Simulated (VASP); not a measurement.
# GaSb (P6_3mc) in VASP: single point with PBEsol

Aim: the single point of GaSb with PBEsol.

Everything below comes from runs of VASP 6.6.1. Logs are shortened: lines on timing, memory, paths and dates and some standing lists are left out, and cuts for length are marked.

## 1. The crystal as given

The structure is hexagonal, space group P6_3mc (No. 186). Conventional cell: a = 4.307 Å, b = 4.307 Å, c = 7.106 Å, α = 90.00°, β = 90.00°, γ = 120.00°. Ga (site symmetry 3m) is surrounded by 4 Sb at 2.64 to 2.66 Å. Around Sb (site symmetry 3m) lie 4 Ga at 2.64 to 2.66 Å.

Measurements of this composition are mostly on another form, of space group No. 216.

## 2. Single point, PBEsol, non-collinear spin, zero start, spin-orbit coupling

Contents of INCAR:

```
PREC = Accurate ; ENCUT = 520
EDIFF = 1E-6 ; ISMEAR = 0
SIGMA = 0.1 ; LREAL = False
LASPH = True ; NELM = 60
ALGO = Normal ; ISIF = 2
LWAVE = False ; LCHARG = True
LNONCOLLINEAR = True ; MAGMOM = 0 0 0 0 0 0 0 0 0 0 0 0
LORBIT = 11 ; LSORBIT = True
GGA_COMPAT = False ; GGA = PS
LVHAR = True ; NBANDS = 50
```

Contents of KPOINTS:

```
Automatic mesh
0
Gamma
  12 12 6
```

Contents of POSCAR:

```
GaSb
1.0
    4.3073000000      0.0000000000      0.0000000000
   -2.1536500000      3.7302300000      0.0000000000
    0.0000000000      0.0000000000      7.1061000000
Ga Sb
2 2
Direct
    0.6666700000      0.3333300000      0.5005400000
    0.3333300000      0.6666700000      0.0005400000
    0.6666700000      0.3333300000      0.8743600000
    0.3333300000      0.6666700000      0.3743600000
```

Potentials or basis: VASP PAW PBE potentials, release 64 (Ga_d, Sb).

The run is started by

```
$ cat potpaw_PBE.64/Ga_d/POTCAR potpaw_PBE.64/Sb/POTCAR > POTCAR
$ mpirun -np 1 vasp_ncl > vasp.out
```

OUTCAR:

```text
PREC = Accurate
   ENCUT = 520
   EDIFF = 1E-6
   ISMEAR = 0
   LREAL = False
   LASPH = True
   NELM = 60
   ISIF = 2
   LNONCOLLINEAR = True
   LORBIT = 11
   LSORBIT = True
   GGA = PS

 ion  position               nearest neighbor table
   1  0.667  0.333  0.501-   4 2.64   4 2.64   4 2.64   3 2.66
   2  0.333  0.667  0.001-   3 2.64   3 2.64   3 2.64   4 2.66
   3  0.667  0.333  0.874-   2 2.64   2 2.64   2 2.64   1 2.66
   4  0.333  0.667  0.374-   1 2.64   1 2.64   1 2.64   2 2.66

  LATTYP: Found a hexagonal cell.
 ALAT       =     4.3073000000
 C/A-ratio  =     1.6497806050

  Lattice vectors:

 A1 = (   4.3073000000,   0.0000000000,   0.0000000000)
 A2 = (  -2.1536500000,   3.7302300000,   0.0000000000)
 A3 = (   0.0000000000,   0.0000000000,   7.1061000000)

Analysis of symmetry for initial positions (statically):
=====================================================================
 Subroutine PRICEL returns:
 Original cell was already a primitive cell.

 Routine SETGRP: Setting up the symmetry group for a
 hexagonal supercell.

 Subroutine GETGRP returns: Found  4 space group operations
 (whereof  2 operations were pure point group operations)
 out of a pool of 24 trial point group operations.

The static configuration has the point symmetry C_1h.
 The point group associated with its full space group is C_2v.

Analysis of symmetry for dynamics (positions and initial velocities):
=====================================================================
 Subroutine PRICEL returns:
 Original cell was already a primitive cell.

 Routine SETGRP: Setting up the symmetry group for a
 hexagonal supercell.

 Subroutine GETGRP returns: Found  4 space group operations
 (whereof  2 operations were pure point group operations)
 out of a pool of 24 trial point group operations.

The dynamic configuration has the point symmetry C_1h.
 The point group associated with its full space group is C_2v.

Analysis of structural, dynamic, and magnetic symmetry:
=====================================================================
 Subroutine PRICEL returns:
 Original cell was already a primitive cell.

 Routine SETGRP: Setting up the symmetry group for a
 hexagonal supercell.

 Subroutine GETGRP returns: Found  4 space group operations
 (whereof  2 operations were pure point group operations)
 out of a pool of 24 trial point group operations.

The overall configuration has the point symmetry C_1h.
 The point group associated with its full space group is C_2v.

 Subroutine INISYM returns: Found  4 space group operations
 (whereof  2 operations are pure point group operations),
 and found     1 'primitive' translations

----------------------------------------------------------------------------------------

                                     Primitive cell

  volume of cell :     114.1753

  direct lattice vectors                    reciprocal lattice vectors
     4.307300000  0.000000000  0.000000000     0.232164001  0.134039992  0.000000000
    -2.153650000  3.730230000  0.000000000     0.000000000  0.268079984  0.000000000
     0.000000000  0.000000000  7.106100000     0.000000000  0.000000000  0.140724167

  length of vectors
     4.307300000  4.307298942  7.106100000     0.268079918  0.268079984  0.140724167

  position of ions in fractional coordinates (direct lattice)
     0.666670000  0.333330000  0.500540000
     0.333330000  0.666670000  0.000540000
     0.666670000  0.333330000  0.874360000
     0.333330000  0.666670000  0.374360000

  ion indices of the primitive-cell ions
   primitive index   ion index
                 1           1
                 2           2
                 3           3
                 4           4

----------------------------------------------------------------------------------------

 KPOINTS: Automatic mesh

Automatic generation of k-mesh.
 Grid dimensions read from file:
 generate k-points for:   12   12    6

 Generating k-lattice:

  Cartesian coordinates                     Fractional coordinates (reciprocal lattice)
     0.019347000  0.011169999  0.000000000     0.083333333  0.000000000  0.000000000
     0.000000000  0.022339999  0.000000000     0.000000000  0.083333333  0.000000000
     0.000000000  0.000000000  0.023454028     0.000000000  0.000000000  0.166666667

  Length of vectors
     0.022339993  0.022339999  0.023454028

  Shift w.r.t. Gamma in fractional coordinates (k-lattice)
     0.000000000  0.000000000  0.000000000

 Subroutine IBZKPT returns following result:
 ===========================================

 Found    258 irreducible k-points:

 Following reciprocal coordinates:
            Coordinates               Weight
  0.000000  0.000000  0.000000      1.000000
  0.083333 -0.000000  0.000000      4.000000
 -0.083333  0.083333  0.000000      2.000000
  0.166667 -0.000000  0.000000      4.000000
 -0.166667  0.166667  0.000000      2.000000
  0.250000 -0.000000  0.000000      4.000000
[... 16 lines left out ...]
 -0.083333  0.416667  0.000000      4.000000
 -0.416667  0.333333  0.000000      4.000000
 [... further k-points ...]
   k-points           NKPTS =    258   k-points in BZ     NKDIM =    258   number of bands    NBANDS=     50
   number of dos      NEDOS =    301   number of ions     NIONS =      4
   total plane-waves  NPLWV =  55296
   dimension x,y,z NGX =    32 NGY =   32 NGZ =   54
   dimension x,y,z NGXF=    64 NGYF=   64 NGZF=  108
   ions per type =               2   2
   NGX,Y,Z   is equivalent  to a cutoff of  12.35, 12.35, 12.63 a.u.
   NGXF,Y,Z  is equivalent  to a cutoff of  24.70, 24.70, 25.27 a.u.
 SYSTEM =  unknown system
   PREC   = accura    normal or accurate (medium, high low for compatibility)
   ISTART =      0    job   : 0-new  1-cont  2-samecut
   ICHARG =      2    charge: 1-file 2-atom 10-const
   ISPIN  =      1    spin polarized calculation?
   LNONCOLLINEAR =      T non collinear calculations
   LSORBIT =      T    spin-orbit coupling
   LASPH  =      T    aspherical Exc in radial PAW
   ENCUT  =  520.0 eV  38.22 Ry    6.18 a.u.   8.01  8.01 13.21*2*pi/ulx,y,z
   NELM   =     60;   NELMIN=  2; NELMDL= -5     # of ELM steps
   EDIFF  = 0.1E-05   stopping-criterion for ELM
   LREAL  =      F    real-space projection
[... 7 lines left out ...]
   TEBEG  =    0.0;   TEEND  =   0.0 temperature during run
   PSTRESS=    0.0 pullay stress
   NELECT =      36.0000    total number of electrons
   NUPDOWN=      -1.0000    fix difference up-down
   EMIN   =  10.00;   EMAX   =-10.00  energy-range for DOS
   EFERMI =   0.00;   METHOD = LEGACY
   ISMEAR =     0;   SIGMA  =   0.10  broadening in eV -4-tet -1-fermi 0-gaus
   EFERMI_NEDOS =   21; number of points for ismear=-14 and -15
   IALGO  =     38    algorithm
   IMIX   =      4    mixing-type and parameters
     AMIX     =   0.40;   BMIX     =  1.00
     AMIX_MAG =   1.60;   BMIX_MAG =  1.00
  volume/ion in A,a.u.               =      28.54       192.62
  Fermi-wavevector in a.u.,A,eV,Ry     =   1.114256  2.105639 16.892537  1.241566
  Thomas-Fermi vector in A             =   2.250849
   LORBIT       =     11    0 simple, 1 ext, 2 COOP (PROOUT), +10 PAW based schemes
   GGA     = PS    functional components
   LHFCALC =     F    Hartree Fock is set to
   AEXX    =    0.0000 exact exchange contribution
   IVDW    =     0    specifies the selected vdW correction
   LEPSILON=     F    determine dielectric tensor
   LRPA    =     F    only Hartree local field effects (RPA)
 Gauss-broadening in eV      SIGMA  =   0.10
  energy-cutoff  :      520.00
  volume of cell :      114.18
 maximum number of plane-waves:      6228
   NGX = 17   NGY = 17   NGZ = 27

 number of electron      36.0000000 magnetization       0.0000000      0.0000000      0.0000000

 number of electron      36.0000004 magnetization       0.0000000     -0.0000000      0.0000000

 number of electron      36.0000004 magnetization      -0.0000000     -0.0000000     -0.0000000

 number of electron      36.0000004 magnetization      -0.0000000     -0.0000000      0.0000000

 Free energy of the ion-electron system (eV)
  ---------------------------------------------------
  ext. energy  EPLUGINS =         0.00000000
  ---------------------------------------------------
  free energy    TOTEN  =       -16.39718348 eV

  energy without entropy =      -16.39668067  energy(sigma->0) =      -16.39693208

 E-fermi :   5.0011     XC(G=0):  -9.2732

 val. band max:        4.9889504294   @ k =   0.0000   0.0000   0.0000
 cond. band min:       5.0334529628   @ k =   0.0000   0.0000   0.1667
 fundamental gap:      0.0445025334
 Fermi energy:         5.0011443654

 k-point     1 :       0.0000    0.0000    0.0000
  band No.  band energies     occupation
      1     -10.5124      1.00000
      2     -10.5124      1.00000
      3     -10.5078      1.00000
      4     -10.5078      1.00000
      5     -10.5067      1.00000
      6     -10.5067      1.00000
[... 1213 lines left out ...]
     47      10.5949      0.00000
     48      10.7116      0.00000

 [... further k-points ...]

 [bands above 48 left out]

------------------------ aborting loop because EDIFF is reached ----------------------------------------

  FORCE on cell =-STRESS in cart. coord.  units (eV):
  Direction    XX          YY          ZZ          XY          YZ          ZX
  --------------------------------------------------------------------------------------
  -------------------------------------------------------------------------------------
  Total        0.0616916      0.0622352      0.0222342      0.0004709      0.0000000      0.0000000
  in kB        0.8656937      0.8733230      0.3120042      0.0066077      0.0000000      0.0000000
  external PRESSURE =       0.6836736 kB  Pullay stress =       0.0000000 kB

 VOLUME and BASIS-vectors are now :
 -----------------------------------------------------------------------------
  energy-cutoff  :      520.00
  volume of cell :      114.18
      direct lattice vectors                 reciprocal lattice vectors
     4.307300000  0.000000000  0.000000000     0.232164001  0.134039992  0.000000000
    -2.153650000  3.730230000  0.000000000     0.000000000  0.268079984  0.000000000
     0.000000000  0.000000000  7.106100000     0.000000000  0.000000000  0.140724167

 POSITION                                       TOTAL-FORCE (eV/Angst)
 -----------------------------------------------------------------------------------
      2.15367      1.24340      3.55689        -0.000307      0.000177     -0.007217
     -0.00002      2.48683      0.00384         0.000307     -0.000177     -0.007217
      2.15367      1.24340      6.21329        -0.000326      0.000188      0.007217
     -0.00002      2.48683      2.66024         0.000326     -0.000188      0.007217
 -----------------------------------------------------------------------------------
    total drift:                                0.000000      0.000000      0.001420

  FREE ENERGIE OF THE ION-ELECTRON SYSTEM (eV)
  ---------------------------------------------------
  free  energy   TOTEN  =       -16.3971834796 eV

  energy  without entropy=      -16.3966806736  energy(sigma->0) =      -16.39693208

 Spin-Orbit-Coupling matrix elements

 Ion:    1  E_soc:     -0.0125758
 l=   1
     0.0000000    -0.0012615    -0.0013166
    -0.0012615     0.0000000    -0.0012615
    -0.0013166    -0.0012615     0.0000000
 l=   2
     0.0000000    -0.0001657     0.0000000    -0.0001657    -0.0006446
    -0.0001657     0.0000000    -0.0004861    -0.0001685    -0.0001657
     0.0000000    -0.0004861     0.0000000    -0.0004861     0.0000000
    -0.0001657    -0.0001685    -0.0004861     0.0000000    -0.0001657
    -0.0006446    -0.0001657     0.0000000    -0.0001657     0.0000000
 l=   3
     0.0000000     0.0000000     0.0000000     0.0000000     0.0000000     0.0000000     0.0000000
     0.0000000     0.0000000     0.0000000     0.0000000     0.0000000     0.0000000     0.0000000
     0.0000000     0.0000000     0.0000000     0.0000000     0.0000000     0.0000000     0.0000000
     0.0000000     0.0000000     0.0000000     0.0000000     0.0000000     0.0000000     0.0000000
[... 49 lines left out ...]
 l=   2
     0.0000000    -0.0000206     0.0000000    -0.0000206    -0.0001288
    -0.0000206     0.0000000    -0.0000984    -0.0000094    -0.0000206
     0.0000000    -0.0000984     0.0000000    -0.0000984     0.0000000
    -0.0000206    -0.0000094    -0.0000984     0.0000000    -0.0000206
    -0.0001288    -0.0000206     0.0000000    -0.0000206     0.0000000
 l=   3
     0.0000000     0.0000000     0.0000000     0.0000000     0.0000000     0.0000000     0.0000000
     0.0000000     0.0000000     0.0000000     0.0000000     0.0000000     0.0000000     0.0000000
     0.0000000     0.0000000     0.0000000     0.0000000     0.0000000     0.0000000     0.0000000
     0.0000000     0.0000000     0.0000000     0.0000000     0.0000000     0.0000000     0.0000000
     0.0000000     0.0000000     0.0000000     0.0000000     0.0000000     0.0000000     0.0000000
     0.0000000     0.0000000     0.0000000     0.0000000     0.0000000     0.0000000     0.0000000
     0.0000000     0.0000000     0.0000000     0.0000000     0.0000000     0.0000000     0.0000000

 total charge

# of ion       s       p       d       tot
------------------------------------------
    1        0.909   0.766   9.963  11.639
    2        0.909   0.766   9.963  11.639
    3        1.130   1.340   0.028   2.497
    4        1.130   1.340   0.028   2.497
--------------------------------------------------
tot          4.078   4.212  19.982  28.271

 magnetization (x)

# of ion       s       p       d       tot
------------------------------------------
    1        0.000   0.000   0.000   0.000
    2       -0.000  -0.000  -0.000  -0.000
    3       -0.000   0.000   0.000   0.000
    4        0.000  -0.000  -0.000  -0.000
--------------------------------------------------
tot         -0.000  -0.000   0.000  -0.000

 magnetization (y)

# of ion       s       p       d       tot
------------------------------------------
    1        0.000   0.000   0.000   0.000
    2       -0.000  -0.000  -0.000  -0.000
    3       -0.000   0.000   0.000   0.000
    4        0.000  -0.000  -0.000  -0.000
--------------------------------------------------
tot          0.000   0.000  -0.000   0.000

 magnetization (z)

# of ion       s       p       d       tot
------------------------------------------
    1        0.000   0.000   0.000   0.000
    2        0.000   0.000   0.000   0.000
    3        0.000   0.000   0.000   0.000
    4        0.000   0.000   0.000   0.000
--------------------------------------------------
tot          0.000   0.000   0.000   0.000
```

Wall time 57 min (1 thread of Intel Xeon Platinum 8259CL at 2.50GHz (Skylake/Cascade Lake), shared host); peak memory 1.9 GiB.

What came out:

```
Free energy                                           : -16.3972 eV
Pressure                                              : 0.1 GPa
Largest force                                         : 0.007 eV/Å
Net moment                                            : 0.00 μB per cell
Valence electrons inside the program's atomic spheres : Ga 11.64; Sb 2.50
```

Forces in eV/Å, atoms in the order of the input:
```
Ga   0.000  0.000 -0.007
Ga   0.000  0.000 -0.007
Sb   0.000  0.000  0.007
Sb   0.000  0.000  0.007
```

Moments on the atoms (μB; x, y, z):
```
Ga  0.00 0.00 0.00
Ga  0.00 0.00 0.00
Sb  0.00 0.00 0.00
Sb  0.00 0.00 0.00
```

Caveat: the PAW data sets were made with another functional, which shifts forces and pressure a little.
